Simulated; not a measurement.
Runs of the program on As2Ru (Anduoite). It takes space group Pnnm (No. 58, orthorhombic). Conventional cell: a = 5.428 Å, b = 6.183 Å, c = 2.969 Å, α = 90.00°, β = 90.00°, γ = 90.00°. Ru (site symmetry 2/m) is surrounded by 6 As at 2.45 to 2.47 Å. Around As (site symmetry m) lie 3 Ru at 2.45 to 2.47 Å and 1 As at 2.48 Å.

```tsv
task	level	cell	k mesh	cutoff (eV)	points for each segment of the path	gap on the mesh (eV)	pressure (GPa)	relaxed volume (Å³/atom)	largest force (eV/Å)
band structure	PBE0	as given	4 × 4 × 6	420	4	(b)	-	-	0.09
relaxation of cell and atoms	LDA	relaxed	5 × 5 × 9	420	-	0.55	0.0	(a)	0.01
band structure	HSE06	as given	4 × 4 × 6	420	4	1.21	-	-	0.08
relaxation of cell and atoms	r2SCAN	relaxed	5 × 5 × 9	500	-	0.69	0.0	16.86	-
band structure	r2SCAN	as given	5 × 5 × 9	500	14	0.71	2.3	-	(c)
band structure	LDA	as given	5 × 5 × 9	420	14	0.53	-3.9	-	0.21
```

Alike in all rows: potentials or basis built-in PAW; no spin polarisation; smearing fermi-dirac 0.05 eV.

Problem. Fill in the values left out.

Solution. (a) 16.24; (b) 1.86; (c) 0.02.

Caveats: the PAW data sets come from PBE, with cores solved anew for the run's functional, which leaves a small shift of forces and pressure; the k mesh misses the band edges, so the gap on the mesh is wider than the one along the path (some runs); odd divisions of the mesh miss points on the zone boundary, where band edges often lie, so the gap on the mesh can be too wide (some runs); the plane-wave basis is chosen anew once the cell has moved, so the energies of steps on either side of that aren't comparable (some runs).

A k mesh can miss the band edges, and the runs leave out spin-orbit coupling on As, Ru.

Not every run made on this cell is shown here.

Wall-clock times with 6 atoms in the input: LDA band structure, 25 s on 2 threads; r2SCAN band structure, 37 s on 2 threads; LDA cell relaxation, 43 s on 2 threads; r2SCAN cell relaxation, 94 s on 2 threads; HSE06 band structure, 3.5 min on one NVIDIA H100 GPU, with 2 threads; PBE0 band structure, 3.5 min on one NVIDIA H100 GPU, with 2 threads. They ran on 2 threads of various AMD EPYC and Intel Xeon processors, plus one NVIDIA H100 GPU for 2 of the runs. This isn't a like-for-like benchmark. The hosts were shared, and the program was a development build.
